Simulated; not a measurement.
LuPO₄, one structure, two calculations

Cell: an entry of the Crystallography Open Database (COD) (listed for 773 K) whose atoms were relaxed with PBE, the cell held.

```cif
data_LuPO4
_symmetry_space_group_name_H-M 'I4_1/amd:1'
_symmetry_Int_Tables_number 141
_cell_length_a 6.8090
_cell_length_b 6.8090
_cell_length_c 5.9768
_cell_angle_alpha 90.000
_cell_angle_beta 90.000
_cell_angle_gamma 90.000
loop_
_atom_site_label
_atom_site_type_symbol
_atom_site_symmetry_multiplicity
_atom_site_Wyckoff_symbol
_atom_site_fract_x
_atom_site_fract_y
_atom_site_fract_z
Lu Lu 4 a 0.0000 0.5000 0.2500
P P 4 b 0.0000 0.0000 0.5000
O O 16 h 0.0000 0.1773 0.3372
```

One atom of each set is listed; the run and its k-mesh use a cell of 12 atoms with edges of 5.67, 5.67, 5.67 Å.

First run. Computed with an electronic-structure code: DFT, PBE, plane waves and PAW, scalar-relativistic, 420 eV cutoff, Γ-centred 5×5×5 k-points, Fermi–Dirac smearing 0.02 eV.

```tsv
site	V_zz (10²¹ V/m²)	η
Lu	-3.33	0.00
P	-0.62	0.00
O	9.29	0.21
```

Second run. The same atoms and settings, except that the functional is r2SCAN and the cutoff is 500 eV.

**Question.** What does the second run give?

**Answer.** 

```tsv
site	V_zz	η	change of V_zz
Lu	-2.71	0.00	+0.62
P	-0.81	0.00	-0.19
O	9.46	0.18	+0.17
```

The largest change of V_zz is on Lu, from -3.33 to -2.71. In per cent, |V_zz| changes by -19 on Lu, +31 on P, +2 on O (all sites that start above 0.5).

Without spin–orbit coupling the gradients at and beside Lu can be off by some per cent, at some sites by more.
For the second run: The largest force is 0.5 eV/Å, so the atoms aren't at the calculated equilibrium and relaxing them would move these values.

Time and hardware: of two timed runs behind this (inputs of 12 atoms), the shorter needed 35 s of wall time and the longer 71 s, on one thread of Arm Neoverse V1. Launch command: `dft run input.yaml --threads 1 --pin off --max-ram 2560MiB --backend cpu --events-out ev --progress --plain --runs-dir out`. The hosts were shared with other jobs. The program was a development build.
